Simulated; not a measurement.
# Could MnV exist in this structure?

Plane-wave DFT with scalar-relativistic PAW potentials. The crystal relaxes under PBE to Pm-3m with a = 2.871 Å, 11.84 Å³/atom. No spin polarisation.

```xyz
2
Lattice="2.8714 0.0000 0.0000 0.0000 2.8714 0.0000 0.0000 0.0000 2.8714" Properties=species:S:1:pos:R:3 pbc="T T T"
Mn    0.0000    0.0000    0.0000
V     1.4357    1.4357    1.4357
```

Question: Test it against the elements, against displacements at the zone centre and against strain.

Answer:
- Energy over the elements: -0.279 eV/atom (PBE, standard states in the same functional, gases uncorrected)
- Optical modes at Γ: all 3 real, at 257 cm⁻¹ (PBEsol, no gap at this level, so no LO-TO term)
- Least eigenvalue of the elastic tensor: 93 GPa (PBEsol, smearing 0.15 eV on a cell relaxed with it; where the run has no gap this value hangs on mesh and smearing)

It passes all three tests. So it is a local minimum against everything tried and bound against the elements. Modes at other wave vectors, other structures and decomposition into other compounds weren't tested here. The modes and the tensor belong to cells relaxed at their own level (11.43 Å³/atom for the tensor), not to the cell shown; modes and shear constants soften as a cell grows, so the larger cell shown may fail a test that the smaller one passes.

Timing: 7 timed runs behind this needed 1.5 to 96 s of wall time each (median 38 s), on 1 to 10 threads of various Arm Neoverse and Intel Xeon processors (where recorded). Among them: PBE cell relaxation (2 atoms), 2.2 s on 4 threads; PBEsol phonon run, 38 s on one thread; PBEsol elastic-constant run (2 atoms), 60 s on one thread. Each time covers all that its run computed. Some hosts were shared, and the program was a development build.
